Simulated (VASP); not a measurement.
The system is ZrO2.

```
CELL_PARAMETERS angstrom
5.26000 0.00000 0.00000
0.00000 5.06800 0.00000
0.00000 0.00000 5.07700
ATOMIC_POSITIONS crystal
Zr 0.53000 0.73300 0.25000
Zr 0.47000 0.26700 0.75000
Zr 0.03000 0.26700 0.25000
Zr 0.97000 0.73300 0.75000
O 0.72900 0.46300 0.50000
O 0.27100 0.53700 0.00000
O 0.22900 0.53700 0.50000
O 0.77100 0.46300 0.00000
O 0.86100 0.93200 0.39400
O 0.13900 0.06800 0.89400
O 0.36100 0.06800 0.39400
O 0.63900 0.93200 0.89400
```

Measurements of this composition are mostly on another form, of space group No. 14.

Base run:

- Program: VASP 6.6.1
- Functional: PBE
- Potentials or basis: VASP PAW PBE potentials, release 64 (Zr_sv, O)
- Cutoff: 520 eV
- k mesh: 4 × 4 × 4
- Occupations: fermi-dirac, width 0.05 eV
- Spin: no spin polarisation
- Hubbard terms: Zr d U = 3 eV

Its results: band gap on the k mesh 4.39 eV, indirect (least direct gap 4.52 eV); pressure 13.7 GPa; largest force 0.314 eV/Å.

Problem. The run is repeated on the same cell with these changes: hubbard terms from Zr d U = 3 eV to none. What comes out?

Solution. Band gap on the k mesh 3.87 eV, indirect (least direct gap 4.00 eV); pressure 6.5 GPa; largest force 0.233 eV/Å.

The U term pushes filled and empty states of the shell apart.

A k mesh can miss the band edges.

Wall-clock times with 12 atoms in the input: PBE single point, 3.2 min; PBE+U single point, 3.2 min. They ran on one MPI rank of Intel Xeon 6975P-C (Granite Rapids). Launch command: `mpirun -np 1 vasp_std > vasp.out`. This isn't a like-for-like benchmark. The hosts were shared with other jobs.
